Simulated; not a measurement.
**BiCl3 with a Cl vacancy: do the settings matter for the field gradients?**

Cell: a supercell of BiCl3 (space group Pna2_1) built from a structure deposited in the COD, with all atoms left at the host's positions.

```
CELL_PARAMETERS angstrom
0.00000 6.28000 9.16000
7.67000 0.00000 9.16000
7.67000 6.28000 0.00000
ATOMIC_POSITIONS crystal
Bi 0.13690 0.11310 0.84030
Bi 0.63690 0.61310 0.34030
Bi 0.15970 0.09030 0.36310
Bi 0.65970 0.59030 0.86310
Bi 0.34030 0.40970 0.13690
Bi 0.84030 0.90970 0.63690
Bi 0.36310 0.38690 0.65970
Bi 0.86310 0.88690 0.15970
Cl 0.27210 0.97960 0.07680
Cl 0.77210 0.47960 0.57680
Cl 0.92320 0.32850 0.22790
Cl 0.42320 0.82850 0.72790
Cl 0.57850 0.17320 0.27040
Cl 0.07850 0.67320 0.77040
Cl 0.22960 0.52210 0.42150
Cl 0.72960 0.02210 0.92150
Cl 0.37240 0.69250 0.48220
Cl 0.87240 0.19250 0.98220
Cl 0.01780 0.04710 0.62760
Cl 0.51780 0.54710 0.12760
Cl 0.29710 0.26780 0.05750
Cl 0.79710 0.76780 0.55750
Cl 0.94250 0.62240 0.20290
Cl 0.44250 0.12240 0.70290
Cl 0.05635 0.37845 0.79815
Cl 0.20185 0.23295 0.44365
Cl 0.70185 0.73295 0.94365
Cl 0.48295 0.45185 0.87155
Cl 0.98295 0.95185 0.37155
Cl 0.12845 0.80635 0.01705
Cl 0.62845 0.30635 0.51705
```

Atom numbers follow the list; atoms alike are taken as one site, whose name carries the number of the first.

Reference run. Level of theory: DFT, PBE, plane waves and PAW, scalar-relativistic, collinear spin, 420 eV cutoff, Γ-centred 2×2×2 k-points, Fermi–Dirac smearing 0.01 eV. Start moments as typed (μB): 0 0.5 0 0 0 0 0 0 0 0 0 0 0 0 0 0 0 0 0 0 0 0 0 0 0 0 0 0 0 0 0 by atom.

Task: The input is changed as follows: `hamiltonian.dispersion`: not typed → d3bj; `hamiltonian.pseudopotentials`: {kind: paw} → {kind: paw, source: dft}; `scf.n_extra_bands`: not typed → 8. What happens to V_zz (10²¹ V/m²) and η?

Result: 

```json
{"site": "Bi1", "atom": "1", "V_zz reference": "-25.3", "η reference": "0.59", "V_zz changed": "-25.6", "η changed": "0.60"}
{"site": "Bi2", "atom": "2", "V_zz reference": "-100.3", "η reference": "0.23", "V_zz changed": "-102.7", "η changed": "0.23"}
{"site": "Bi3", "atom": "3", "V_zz reference": "-27.7", "η reference": "0.74", "V_zz changed": "-28.3", "η changed": "0.74"}
{"site": "Bi4", "atom": "4", "V_zz reference": "-24.4", "η reference": "0.55", "V_zz changed": "-24.8", "η changed": "0.55"}
{"site": "Bi5", "atom": "5", "V_zz reference": "-25.3", "η reference": "0.54", "V_zz changed": "-25.6", "η changed": "0.54"}
{"site": "Bi6", "atom": "6", "V_zz reference": "-25.1", "η reference": "0.68", "V_zz changed": "-25.4", "η changed": "0.68"}
{"site": "Bi7", "atom": "7", "V_zz reference": "-24.3", "η reference": "0.66", "V_zz changed": "-24.6", "η changed": "0.66"}
{"site": "Bi8", "atom": "8", "V_zz reference": "-24.9", "η reference": "0.52", "V_zz changed": "-25.2", "η changed": "0.52"}
{"site": "Cl9", "atom": "9", "V_zz reference": "18.42", "η reference": "0.21", "V_zz changed": "18.33", "η changed": "0.22"}
{"site": "Cl10", "atom": "10", "V_zz reference": "17.61", "η reference": "0.29", "V_zz changed": "17.51", "η changed": "0.29"}
{"site": "Cl11", "atom": "11", "V_zz reference": "19.93", "η reference": "0.19", "V_zz changed": "19.83", "η changed": "0.19"}
{"site": "Cl17", "atom": "17", "V_zz reference": "13.36", "η reference": "0.71", "V_zz changed": "13.28", "η changed": "0.72"}
```

The largest change of V_zz is on Bi2, from -100.3 to -102.7. In per cent, |V_zz| changes by +1 to +2 on Bi, -1 to 0 on Cl (all sites that start above 0.5). The table leaves out 19 of the 31 sites, with |V_zz| up to 18.32; their tensors move by 0.10 at most along any direction. The statements above cover all sites. The dispersion term itself leaves the density as it is. The cutoff that the program takes moves with it, from 420 to 660 eV. The changed run reads another set of PAW files, with 345 valence electrons a neutral cell instead of 281. SCF iterations: 11 and 11. New warnings: moment headroom below auto, slots ram shed.

On the reference run: Forces reach 0.7 eV/Å even beyond 5.5 Å from the defect, so the host's positions may themselves be off equilibrium. The defect repeats with the cell of 31 atoms, so it feels its images: sites between two images don't show the values beside a lone defect, and zeros or small values of η there can come from the images' arrangement. Bi and Cl carry a gradient in the pure host already, so the values there aren't the defect's effect alone. Spin–orbit coupling is left out, which by the program's warning shifts gradients at and beside heavy atoms such as Bi by some per cent, and by up to a factor of two. The neighbours have not yet relaxed around the defect (largest force 0.75 eV/Å), so a real crystal will differ.

Of two timed runs behind this (inputs of 31 atoms), the shorter took 1.7 min of wall time and the longer 3.9 min, on 4 threads of Arm Neoverse V1. Launch command: `dft run input.yaml --threads 4 --pin off --max-ram 8192MiB --backend cpu --events-out ev --progress --plain --runs-dir out`. The machines were shared, and the program was a development build.
